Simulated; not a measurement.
# MoSeS: settings compared

The runs below take MoSeS through relaxation of cell and atoms, with BLYP, r2SCAN.

All numbers are computed with an electronic-structure code; they aren't measurements. Logs are shortened: lines on timing, memory, paths and dates and some standing lists are left out, and cuts for length are marked.

## (1) Starting point

The cell holds a slab with vacuum, 6 atoms: a = 3.250 Å, b = 3.250 Å, c = 22.182 Å, α = 90.00°, β = 90.00°, γ = 120.00°.

## (2) Relaxation of cell and atoms, BLYP

Input file input.yaml:

```yaml
crystal:
  lattice:
    - [3.2498074647, 0.0, 0.0]
    - [-1.6249037323, 2.8144158218, 0.0]
    - [0.0, 0.0, 22.1820353282]
  atoms:
    - { symbol: Mo, position: [0.6666666667, 0.3333333333, 0.4502804] }
    - { symbol: Mo, position: [0.3333333333, 0.6666666667, 0.15159088] }
    - { symbol: Se, position: [0.3333333333, 0.6666666667, 0.3745676] }
    - { symbol: Se, position: [0.3333333333, 0.6666666667, 0.52593652] }
    - { symbol: S, position: [0.6666666667, 0.3333333333, 0.22068462] }
    - { symbol: S, position: [0.6666666667, 0.3333333333, 0.08254398] }
hamiltonian:
  xc: blyp
  pseudopotentials: { kind: paw }
kpoints:
  mp_grid: { grid: [9, 9, 2] }
scf:
  occupations: { method: fermi_dirac, width: 0.05 }
output:
  forces: true
  stress: true
  eigenvalues: true
relax:
  f_tol: 0.01
  max_steps: 40
  cell: { stress_tol: 0.05 }
```

Potentials or basis: built-in PAW.

Run with:

```sh
> dft run input.yaml --threads 2 --pin off --max-ram 5632MiB --backend cpu --events-out ev --progress --plain --runs-dir out
```

Log:

```text
Warning: RAYON_NUM_THREADS=2 ignored (pool sized by the plan → 2); use --threads N
Engine: dft, aarch64-unknown-linux-gnu
Pseudopotentials: kind: paw
Pseudopotential: Mo, paw, valence charge 14, recommended cutoff 420 eV (normal), Mo.paw
Pseudopotential: Se, paw, valence charge 16, recommended cutoff 420 eV (normal), Se.paw
Pseudopotential: S, paw, valence charge 6, recommended cutoff 420 eV (normal), S.paw
Functional definition: BLYP
  parameter beta = 0.0042
  parameter a = 0.04918
  parameter b = 0.132
  parameter c = 0.2533
  parameter d = 0.349
  exchange = b88_x(beta = beta)
  correlation = lyp_c(a = a, b = b, c = c, d = d)
Crystal: 6 atoms, lattice volume = 202.884 Å³
Basis set: ecut = 420 eV, 4035 PW (Γ), exchange–correlation on 48×48×300 points (8 copies of the dense FFT grid, shifted against one another)
Bands: 44, of which v1, the nominal top of the filled ones, is band 36 counted from 1 (35 counted from 0)
Symmetry: 6 space group operations
Space group: P3m1 (ITA 156), of the structure as read, at distance tolerance 5.9e-5 Å
k-points: 24 of 162 (time reversal used)
Non-local potential: Mo, projectors of the file, l = 0: 3, l = 1: 2, l = 2: 2, l = 3: 1
Non-local potential: Se, projectors of the file, l = 0: 2, l = 1: 2, l = 2: 3, l = 3: 1
Non-local potential: S, projectors of the file, l = 0: 2, l = 1: 2, l = 2: 2
PAW form: soft (Blöchl's): semilocal exchange-correlation on the pseudo side does not see the compensation charge
PAW frozen core: Mo, regenerated for the run's functional, and the local potential with it (the file was generated under x = pbe(κ = 0.804, μ = 0.2195149727645171), c = pbe(β = 0.06672455060314922))
PAW frozen core: Se, regenerated for the run's functional, and the local potential with it (the file was generated under x = pbe(κ = 0.804, μ = 0.2195149727645171), c = pbe(β = 0.06672455060314922))
PAW frozen core: S, regenerated for the run's functional, and the local potential with it (the file was generated under x = pbe(κ = 0.804, μ = 0.2195149727645171), c = pbe(β = 0.06672455060314922))
PAW one-centre angular grid: Mo, 590 points (default); XC on 64 Gauss nodes
PAW one-centre angular grid: Se, 590 points (default); XC on 64 Gauss nodes
PAW one-centre angular grid: S, 110 points (default); XC on 64 Gauss nodes
Initial density: superposition of atomic densities (neutral atoms: chi_scale 0, normalization atom), corrected by the library's trained network
Initial wavefunctions: pseudopotential atomic-orbital guess
Functional: x = b88, c = lyp
SCF iter   1: F=—  HF=-22715.958976 eV  |F-HF|=—  |Δ(HF+E_count)|=         —  Δρ=8.02e-3  dr2=2.25e-1  ethr=1.77e-3  ⟨swp⟩=8.9  Hψ=4467  notcnv=0  defer=2
preconditioner: auto → Resta (q_TF=auto, 2.296 Å⁻¹)  ε∞=5.0  [insulator: Δε(μ)=0.794 eV  Ē_g=7.822 eV  σ=0.050 eV  W_gap=1.00  n_scr=34 (ndim 8)  ℏωp=15.6 eV  f_vac=0.423  D(μ)=0.00/eV (n_scr^D=0)  ε∞_Penn≈5.0  vacuum switching on, ρ_ref=4.4e-3 e/Å³]
SCF iter   2: F=—  HF=-22715.935299 eV  |F-HF|=—  |Δ(HF+E_count)|=   2.37e-2  Δρ=4.39e-3  dr2=4.83e-2  ethr=3.13e-4  ⟨swp⟩=2.6  Hψ=1600  notcnv=0  defer=40
SCF iter   3: F=—  HF=-22715.932749 eV  |F-HF|=—  |Δ(HF+E_count)|=   2.55e-3  Δρ=2.28e-3  dr2=2.07e-2  ethr=6.71e-5  ⟨swp⟩=2.0  Hψ=1490  notcnv=0  defer=40
SCF iter   4: F=—  HF=-22715.931908 eV  |F-HF|=—  |Δ(HF+E_count)|=   8.42e-4  Δρ=6.10e-4  dr2=1.50e-3  ethr=2.87e-5  ⟨swp⟩=2.0  Hψ=1500  notcnv=0  defer=40
SCF iter   5: F=—  HF=-22715.932114 eV  |F-HF|=—  |Δ(HF+E_count)|=   2.06e-4  Δρ=3.37e-4  dr2=3.57e-4  ethr=2.08e-6  ⟨swp⟩=2.2  Hψ=1303  notcnv=0  defer=40
SCF iter   6: F=—  HF=-22715.932352 eV  |F-HF|=—  |Δ(HF+E_count)|=   2.38e-4  Δρ=1.50e-4  dr2=1.43e-4  ethr=4.96e-7  ⟨swp⟩=2.8  Hψ=1812  notcnv=0  defer=40
SCF iter   7: F=—  HF=-22715.932414 eV  |F-HF|=—  |Δ(HF+E_count)|=   6.19e-5  Δρ=5.40e-5  dr2=1.83e-5  ethr=1.99e-7  ⟨swp⟩=2.4  Hψ=1556  notcnv=0  defer=40
[... 321 lines left out ...]
SCF iter   7: F=—  HF=-22716.170146 eV  |F-HF|=—  |Δ(HF+E_count)|=   5.43e-6  Δρ=6.28e-6  dr2=4.13e-7  ethr=3.23e-9  ⟨swp⟩=2.1  Hψ=1316  notcnv=0
SCF iter   8: F=—  HF=-22716.170218 eV  |F-HF|=—  |Δ(HF+E_count)|=   7.23e-5  Δρ=4.10e-6  dr2=1.48e-7  ethr=5.74e-10  ⟨swp⟩=3.2  Hψ=1736  notcnv=0
SCF iter   9: F=—  HF=-22716.170279 eV  |F-HF|=—  |Δ(HF+E_count)|=   6.07e-5  Δρ=2.22e-6  dr2=6.16e-8  ethr=2.05e-10  ⟨swp⟩=3.5  Hψ=1868  notcnv=0
SCF iter  10: F=—  HF=-22716.170279 eV  |F-HF|=—  |Δ(HF+E_count)|=   8.12e-8  Δρ=1.37e-6  dr2=1.29e-8  ethr=8.55e-11  ⟨swp⟩=3.0  Hψ=1662  notcnv=0
SCF iter  11: F=—  HF=-22716.170281 eV  |F-HF|=—  |Δ(HF+E_count)|=   1.78e-6  Δρ=9.76e-7  dr2=6.14e-9  ethr=1.79e-11  ⟨swp⟩=3.2  Hψ=1715  notcnv=0
SCF iter  12: F=—  HF=-22716.170281 eV  |F-HF|=—  |Δ(HF+E_count)|=   1.79e-8  Δρ=2.55e-7  dr2=6.09e-10  ethr=8.53e-12  ⟨swp⟩=2.5  Hψ=1452  notcnv=0
SCF iter  13: F=—  HF=-22716.170281 eV  |F-HF|=—  |Δ(HF+E_count)|=   1.08e-8  Δρ=1.05e-7  dr2=1.10e-10  ethr=1.00e-12  ⟨swp⟩=3.1  Hψ=1710  notcnv=0
SCF iter  14: F=—  HF=-22716.170281 eV  |F-HF|=—  |Δ(HF+E_count)|=   1.16e-8  Δρ=7.05e-8  dr2=7.47e-11  ethr=1.00e-12  ⟨swp⟩=6.8  Hψ=4274  notcnv=0
SCF iter  15: F=-22716.170281 eV  HF=-22716.170281 eV  |F-HF|=1.34e-9  |Δ(HF+E_count)|=  8.84e-10  Δρ=2.95e-8  dr2=8.52e-12  ethr=1.00e-12  ⟨swp⟩=5.2  Hψ=3536  notcnv=0
SCF 18 converged in 15 iterations: F = -22716.170281 eV  dr2 = 8.52e-12
relax step  18: F+E_penalty+E_count = -22716.17028066 eV  Δ(F+E_penalty+E_count) = -1.139e-3 eV  max|allowed force component| = 2.075e-3 eV/Å  Δτ_max = 0.0000 Å  P = +0.005 GPa  Ω = 218.923 Å³  stress off target by 1.08e-2 GPa  SCF on the basis re-selected at this cell (its energy is not comparable with the rows above)  (15 SCF iters)
basis re-selected at this cell: Δ(F+E_penalty+E_count) = -1.139e-3 eV, ΔP = +0.002 GPa vs the last step (what re-selecting the basis moved, of the pressure what is left beyond the Pulay correction that the steps carried, after the strain that the cell walked since its last selection, with what the two solves' SCF thresholds leave and, on support functions, any second-order correction that the steps lacked; it is no measure of the basis error at this ecutwfc). The dense FFT grid was sized anew with the basis: this SCF ran on 24×24×160 points, the steps before it on 24×24×150, so part of this shift can come from that change (see relax.cell in the input reference). This SCF's stress stands 1.08e-2 GPa from its target on what of the cell is left free (relax.cell.stress_tol is 5.00e-2 GPa) and its largest allowed force component is 2.07e-3 eV/Å (relax.f_tol is 1.00e-2 eV/Å): within both
SCF converged after 15 iterations
Free energy (F): -22716.170281 eV
Harris-Foulkes:  -22716.170281 eV  (|F-HF|=1.34e-9)
Internal energy: -22716.169934 eV  (E = F + TS)
E sigma→0 (E₀):  -22716.170107 eV
Entropy (-TS):   -0.000347 eV (-0.058 meV/atom)
Fermi energy:    4.022356 eV
--- Per-component energies (eV) ---
  E_band       = -1529.265444
  E_kinetic    = 1332.042922
  E_local      = -28847.471064  (includes V_loc(G=0)·N_el)
  E_nonlocal   = -853.046939
  E_hartree    = 13754.270965
  E_xc         = -757.995718
  E_vxc        = -810.460478  (∫ρ·V_xc dr)
  E_paw        = -11494.996813  (= ΣΔE_a)
  E_vpaw       = 141.128904  (= ΣTr[D̂ρ^β])
  E_aug_tail   = -0.001105  (compensation charges beyond the density's cutoff)
  E_ewald      = 4150.292650
  E_core_change = 0.735167  (= ΣΔE_core)
  E_smearing   = -0.000347  (= −TS)
  E_closure    = -0.000000  (closes the sum)
  Σ components = -22716.170281   (vs F -22716.170281, Δ=0.00e0)
--- Forces (eV/Å), atoms counted from 1 ---
  atom   1  Mo     0.00000000     0.00000000     0.00003512
  atom   2  Mo    -0.00000000    -0.00000000    -0.00010735
  atom   3  Se     0.00000000    -0.00000000    -0.00207463
  atom   4  Se     0.00000000    -0.00000000     0.00207385
  atom   5  S     -0.00000000     0.00000000     0.00113120
  atom   6  S     -0.00000000     0.00000000    -0.00106492
  max |Σ_I F_I| component: 6.73e-6 eV/Å
--- Stress (GPa, compression-positive) ---
        0.001762       0.000000       0.000000
        0.000000       0.001762       0.000000
        0.000000       0.000000       0.010849
  P = ⅓ Tr σ = 0.0048 GPa (0.048 kbar)
--- Band table (eV; the first three rows and the last of 24) ---
  k-point 0: bands = ["-57.9942", "-57.1135", "-43.5418", "-43.5418", "-43.5416", "-43.5416", "-43.5044", "-43.5044", "-43.5036", "-43.5036", "-43.4898", "-43.4881", "-32.0223", "-31.9654", "-31.9654", "-31.2277", "-31.0787", "-31.0787", "-10.5208", "-10.2536", "-9.3664", "-9.2894", "-1.9612", "-1.3588", "0.3992", "0.3992", "1.4049", "1.4049", "1.7064", "1.7904", "1.7904", "1.9482", "2.7065", "2.7065", "3.3940", "3.5064", "5.4864", "5.4864", "5.7412", "5.7412", "6.5317", "6.5317", "6.6905", "6.6905"]
  k-point 1: bands = ["-57.9942", "-57.1135", "-43.5418", "-43.5418", "-43.5416", "-43.5416", "-43.5044", "-43.5044", "-43.5036", "-43.5036", "-43.4898", "-43.4881", "-32.0223", "-31.9654", "-31.9654", "-31.2277", "-31.0787", "-31.0787", "-10.5208", "-10.2536", "-9.3664", "-9.2894", "-1.9612", "-1.3588", "0.3992", "0.3992", "1.4049", "1.4049", "1.7064", "1.7904", "1.7904", "1.9481", "2.7065", "2.7065", "3.3941", "3.5063", "5.4864", "5.4864", "5.7412", "5.7412", "6.5317", "6.5317", "6.6905", "6.6905"]
  k-point 2: bands = ["-57.9919", "-57.1113", "-43.5418", "-43.5416", "-43.5414", "-43.5411", "-43.5044", "-43.5044", "-43.5038", "-43.5037", "-43.4896", "-43.4879", "-32.0173", "-31.9918", "-31.9715", "-31.2221", "-31.1050", "-31.0848", "-10.3788", "-10.0997", "-9.2795", "-9.2351", "-1.7954", "-1.1621", "0.0898", "0.5524", "0.8076", "1.1803", "1.3957", "1.5405", "1.9468", "2.0879", "2.4572", "2.8465", "3.2384", "3.4537", "5.3374", "5.4520", "5.5752", "5.7478", "6.0890", "6.1545", "6.4698", "6.7509"]
  k-point 23: bands = ["-57.9724", "-57.0919", "-43.5401", "-43.5395", "-43.5394", "-43.5393", "-43.5056", "-43.5051", "-43.5046", "-43.5041", "-43.4879", "-43.4860", "-32.1337", "-32.1065", "-31.9741", "-31.2450", "-31.2193", "-31.1739", "-8.9223", "-8.6600", "-8.4025", "-8.3254", "-1.7393", "-1.0416", "-0.9583", "-0.5262", "-0.5012", "-0.2869", "0.0909", "0.5417", "0.5499", "0.9875", "1.2369", "1.6734", "2.9675", "3.7997", "4.2411", "5.2289", "6.1005", "6.1951", "6.2860", "6.6748", "7.1525", "7.9140"]
--- Relaxed structure (17 steps of the walk, 17 accepted, 1 SCFs on fresh bases) ---
  F+E_penalty+E_count = -22716.17028066 eV   max|allowed force component| = 2.075e-3 eV/Å   (the final SCF, on the basis selected at the relaxed cell)
  cell:  # Å, volume = 218.9229 Å³
    - [3.334480591704316, -2.961966766426719e-11, -3.9169189662312618e-19]
    - [-1.6672402958265065, 2.887744900856913, 1.1469534770395232e-18]
    - [-2.6735502280930494e-18, 7.496227330611557e-18, 22.73548326651202]
  atoms:
    - { symbol: Mo, position: [0.6666666666666665, 0.3333333333333332, 0.5497111164810038] }
    - { symbol: Mo, position: [0.3333333333333333, 0.6666666666666665, 0.0521569749692956] }
    - { symbol: Se, position: [0.3333333333333333, 0.6666666666666665, 0.4751670817616926] }
    - { symbol: Se, position: [0.3333333333333333, 0.6666666666666665, 0.624255221465223] }
    - { symbol: S, position: [0.6666666666666665, 0.3333333333333332, 0.12009174405158239] }
    - { symbol: S, position: [0.6666666666666665, 0.3333333333333332, -0.01577813872879745] }
```

It took 4 min on 2 threads of Arm Neoverse V2, shared host; peak memory 0.6 GiB.

What came out:

```
Free energy                            : -22716.1703 eV
Relaxed volume                         : 36.49 Å³/atom
Relaxed cell                           : a = 3.334 Å, b = 3.334 Å, c = 22.735 Å, α = 90.00°, β = 90.00°, γ = 120.00°
Space group after relaxing (to 0.05 Å) : P3m1 (No. 156)
Energy gained by relaxing              : 39.7 meV/atom
Ionic steps                            : 18
Band gap on the k mesh                 : 0.44 eV, direct
```

Forces in eV/Å, atoms in the order of the input:
```
Mo   0.000  0.000  0.000
Mo   0.000  0.000  0.000
Se   0.000  0.000 -0.002
Se   0.000  0.000  0.002
S    0.000  0.000  0.001
S    0.000  0.000 -0.001
```

Step by step:
```csv
step,energy change (eV),largest force (eV/Å),volume (Å³)
1,0.0000,0.7601,202.88
2,-0.1296,0.3757,226.49
3,-0.2121,0.1023,219.35
4,-0.2186,0.0339,219.41
5,-0.2236,0.0564,220.78
6,-0.2287,0.0288,223.45
7,-0.2317,0.0100,226.10
8,-0.2333,0.0103,228.53
9,-0.2340,0.0062,230.62
10,-0.2340,0.0236,232.20
11,-0.2342,0.0062,232.37
12,-0.2343,0.0061,232.13
13,-0.2354,0.0034,228.03
14,-0.2360,0.0161,224.59
15,-0.2364,0.0162,222.37
16,-0.2367,0.0110,219.97
17,-0.2368,0.0022,218.92
18,-0.2379,0.0021,218.92
```

Final structure:
```
CELL_PARAMETERS angstrom
3.33448 0.00000 0.00000
-1.66724 2.88774 0.00000
0.00000 0.00000 22.73548
ATOMIC_POSITIONS crystal
Mo 0.66667 0.33333 0.54971
Mo 0.33333 0.66667 0.05216
Se 0.33333 0.66667 0.47517
Se 0.33333 0.66667 0.62426
S 0.66667 0.33333 0.12009
S 0.66667 0.33333 0.98422
```

Caveat: odd divisions of the mesh miss points on the zone boundary, where band edges often lie, so the gap on the mesh can be too wide; the plane-wave basis is chosen anew once the cell has moved, so the energies of steps on either side of that aren't comparable; the PAW data sets come from PBE, with cores solved anew for the run's functional, which leaves a small shift of forces and pressure; without dispersion, layers of such crystals drift apart on relaxing, which shifts levels and gaps; volumes and pressures include the vacuum.

## (3) Relaxation of cell and atoms, r2SCAN

Edit input.yaml of step 2 so:

```diff
@@ -13,3 +13,3 @@
 hamiltonian:
-  xc: blyp
+  xc: r2scan
   pseudopotentials: { kind: paw }
@@ -23,2 +23,6 @@
   eigenvalues: true
+  write_density: true
+  write_potential: true
+  elf: true
+  volumetric_format: npy
 relax:
```

Potentials or basis: built-in PAW.

Run with:

```sh
> dft run input.yaml --threads 2 --pin off --max-ram 5632MiB --backend cpu --events-out ev --progress --plain --runs-dir out
```

Wall time 1.7 min (2 threads of Arm Neoverse V2, shared host); peak memory 0.86 GiB.

It converged, with:

| Quantity | Value |
| --- | --- |
| Free energy | -22708.1375 eV |
| Relaxed volume | 33.82 Å³/atom |
| Relaxed cell | a = 3.249 Å, b = 3.249 Å, c = 22.199 Å, α = 90.00°, β = 90.00°, γ = 120.00° |
| Space group after relaxing (to 0.05 Å) | P3m1 (No. 156) |
| Energy gained by relaxing | 0.0 meV/atom |
| Ionic steps | 4 |
| Band gap on the k mesh | 0.76 eV, direct |

Step by step:
| step | energy change (eV) | largest force (eV/Å) | volume (Å³) |
| --- | --- | --- | --- |
| 1 | 0.0000 | 0.0259 | 202.88 |
| 2 | -0.0001 | 0.0271 | 202.97 |
| 3 | -0.0001 | 0.0019 | 202.94 |
| 4 | -0.0001 | 0.0019 | 202.94 |

Final structure:
```yaml
crystal:
  lattice:
    - [3.24899, 0.00000, 0.00000]
    - [-1.62450, 2.81371, 0.00000]
    - [0.00000, 0.00000, 22.19903]
  atoms:
    - { symbol: Mo, position: [0.66667, 0.33333, 0.45088] }
    - { symbol: Mo, position: [0.33333, 0.66667, 0.15098] }
    - { symbol: Se, position: [0.33333, 0.66667, 0.37527] }
    - { symbol: Se, position: [0.33333, 0.66667, 0.52645] }
    - { symbol: S, position: [0.66667, 0.33333, 0.22006] }
    - { symbol: S, position: [0.66667, 0.33333, 0.08196] }
```

Levels at points of the mesh, in eV from the valence-band top:
```tsv
k point	band 34	band 35	band 36	band 37	band 38	band 39
(0.00, 0.00, 0.00)	-1.14	-0.59	-0.13	2.08	2.08	2.39
(0.00, 0.00, -0.50)	-1.14	-0.59	-0.13	2.08	2.08	2.39
```

Caveat: odd divisions of the mesh miss points on the zone boundary, where band edges often lie, so the gap on the mesh can be too wide; the plane-wave basis is chosen anew once the cell has moved, so the energies of steps on either side of that aren't comparable; the PAW data sets come from PBE, with cores solved anew for the run's functional, which leaves a small shift of forces and pressure; without dispersion, layers of such crystals drift apart on relaxing, which shifts levels and gaps; volumes and pressures include the vacuum. r2SCAN opens gaps a little over a GGA but as a rule still falls short of measured ones.
